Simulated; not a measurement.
Tetragonal deformation path in CsCl

Method: DFT r2SCAN, scalar-relativistic, plane waves, PAW. Settings: plane waves to 500 eV, k-mesh 6×6×6 (Γ-centred), Gaussian smearing 0.05 eV. Spin–orbit coupling is left out, which matters for the heavy elements here. No spin polarisation. Energies are free energies at this smearing, counted from the undisturbed cell; pressure is positive in compression.

The starting cell (as given, not relaxed at this level; it stands at -0.1 GPa; this rock-salt form isn't the usual structure):

```yaml
crystal:
  lattice:
    - [0.00000, 3.51000, 3.51000]
    - [3.51000, 0.00000, 3.51000]
    - [3.51000, 3.51000, 0.00000]
  atoms:
    - { symbol: Cs, position: [0.00000, 0.00000, 0.00000] }
    - { symbol: Cl, position: [0.50000, 0.50000, 0.50000] }
```

At fixed volume and fractional coordinates, lengths along (0.000, 0.000, 1.000) are scaled against those across it; ρ is that ratio over its starting value.

```
    ρ  ΔE (meV/atom)
0.650         1100.7
0.707          591.5
0.780          245.2
0.850           88.0
0.920           20.0
0.960            4.5
1.000            0.0
1.050            5.6
1.100           20.5
1.200           70.5
1.300          142.4
1.414          249.4
1.500          348.4
```

Question: Predict the gap on the mesh (eV) at each point.

Answer:
| ρ | gap on the mesh (eV) |
| --- | --- |
| 0.650 | 1.97 |
| 0.707 | 3.19 |
| 0.780 | 4.24 |
| 0.850 | 4.87 |
| 0.920 | 5.25 |
| 0.960 | 5.39 |
| 1.000 | 5.47 |
| 1.050 | 5.41 |
| 1.100 | 5.32 |
| 1.200 | 5.09 |
| 1.300 | 4.83 |
| 1.414 | 4.49 |
| 1.500 | 4.23 |

Run times: 12 of the runs behind this (r2SCAN single point; inputs of 2 atoms) needed 4.1 to 8 s of wall time each (median 6.6 s), on one thread of Intel Xeon Platinum 8259CL (Skylake/Cascade Lake). Launch command: `dft run input.yaml --threads 1 --pin off --max-ram 2560MiB --backend cpu --events-out ev --progress --plain --runs-dir out`. The hosts were shared with other jobs. The program was a development build.
